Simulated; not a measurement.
# CsAgCl2: the band gap up the ladder of functionals

One table from this session's results is given with a row withheld; the runs are named, their logs left out.

Program: an electronic-structure code. PAW datasets, plane waves. Calculated at 0 K for a non-magnetic cell.

## Starting point

The cell was relaxed beforehand with r2SCAN.

It is orthorhombic, Cmcm (No. 63); conventional cell a = 4.417 Å, b = 19.283 Å, c = 5.650 Å, 30.07 Å³ an atom. Near Cs stand 8 Cl at 3.50–3.69 Å; near Ag stand 5 Cl at 2.53–2.86 Å; near Cl stand 4 Ag at 2.63–2.86 Å and 2 Cs at 3.50 Å; near Cl stand 1 Ag at 2.53 Å and 6 Cs at 3.60–3.69 Å.

Structure file:

Space group Cmcm (No. 63). a = 4.417 Å, b = 19.283 Å, c = 5.650 Å, α = 90.00°, β = 90.00°, γ = 90.00°
| atom | site | symmetry | x | y | z |
| --- | --- | --- | --- | --- | --- |
| Cs | 4c | m2m | 0.0000 | 0.5842 | 0.2500 |
| Ag | 4c | m2m | 0.0000 | 0.7994 | 0.2500 |
| Cl | 4c | m2m | 0.5000 | 0.7249 | 0.2500 |
| Cl | 4c | m2m | 0.0000 | 0.9308 | 0.2500 |

The first run:

The input, input.yaml:

```yaml
crystal:
  lattice:
    - [2.208347637, -9.6415720805, 0.0]
    - [2.208347637, 9.6415720805, 0.0]
    - [0.0, 0.0, 5.64957712]
  atoms:
    - { symbol: Cs, position: [0.4157734344, 0.5842265656, 0.25] }
    - { symbol: Cs, position: [0.5842265656, 0.4157734344, 0.75] }
    - { symbol: Ag, position: [0.2006193568, 0.7993806432, 0.25] }
    - { symbol: Ag, position: [0.7993806432, 0.2006193568, 0.75] }
    - { symbol: Cl, position: [0.7751095693, 0.2248904307, 0.25] }
    - { symbol: Cl, position: [0.2248904307, 0.7751095693, 0.75] }
    - { symbol: Cl, position: [0.0691795877, 0.9308204123, 0.25] }
    - { symbol: Cl, position: [0.9308204123, 0.0691795877, 0.75] }
kpoints:
  mp_grid: { grid: [6, 6, 4] }
  band_path:
    path:
      - [[0.0, 0.0, 0.0], [-0.5, 0.5, 0.0], [-0.263115328885, 0.736884671115, 0.0]]
      - [[0.263115328885, 0.263115328885, 0.0], [0.0, 0.0, 0.0], [0.0, 0.0, 0.5], [0.263115328885, 0.263115328885, 0.5]]
      - [[-0.263115328885, 0.736884671115, 0.5], [-0.5, 0.5, 0.5], [-0.5, 0.5, 0.0]]
      - [[0.0, 0.0, 0.0], [9.984630518973e-19, 0.5, 0.0], [9.984630518973e-19, 0.5, 0.5], [0.0, 0.0, 0.5], [-0.5, 0.5, 0.5]]
    npoints: 10
hamiltonian:
  xc: pbe
scf:
  occupations: { method: fermi_dirac, width: 0.02 }
  n_extra_bands: 6
output:
  forces: true
  stress: true
  eigenvalues: true
  write_density: true
  write_potential: true
  elf: true
  volumetric_format: npy
```

Run with:

```bash
$ dft run input.yaml --threads 2 --pin off --max-ram 18432MiB --backend cpu --events-out ev --progress --plain --runs-dir out
```

Among the steps run: Band structure with PBE; Single point with r2SCAN; HSE06; PBE+SOC; Single point with PBE0.

One table of the session follows, with a row left open; its other results are not shown here.

| level | gap (eV) |
| --- | --- |
| PBE | ? |
| r2SCAN | 2.85 |
| HSE06 | 3.77 |
| PBE+SOC | 2.29 |
| PBE0 | 4.49 |

**Question.** Estimate the row for PBE.

The run gave: gap (eV): 2.32. In the column «gap (eV)» it lies between PBE+SOC (2.29) and r2SCAN (2.85).

Meshes: PBE 6×6×4, r2SCAN 6×6×4, HSE06 4×4×4, PBE+SOC 6×6×4, PBE0 4×4×4

What this shows: PBE+SOC gives the least gap, 2.29 eV, and PBE0 the largest, 4.49 eV. PBE reaches 61 % of the HSE06 value, and r2SCAN 76 %. PBE0 lies 0.72 eV above HSE06, which differs from it by screening the long-range exchange.

To keep in mind: Warnings in the runs' records: stress scf threshold loose, stress exchange threshold loose.

Timing: 5 timed runs behind this (inputs of 8 atoms) needed 21 s to 2.8 min of wall time each (median 31 s), on 2 threads of AMD EPYC 7R13 (Zen 3), plus one NVIDIA H100 GPU for 3 of the runs. Among them: PBE band structure, 21 s on 2 threads; r2SCAN single point, 24 s on 2 threads; PBE0 single point, 1.8 min on one NVIDIA H100 GPU, with 2 threads; HSE06 single point, 2.8 min on one NVIDIA H100 GPU, with 2 threads. Each time covers all that its run computed. The hosts were shared with other jobs. The program was a development build.
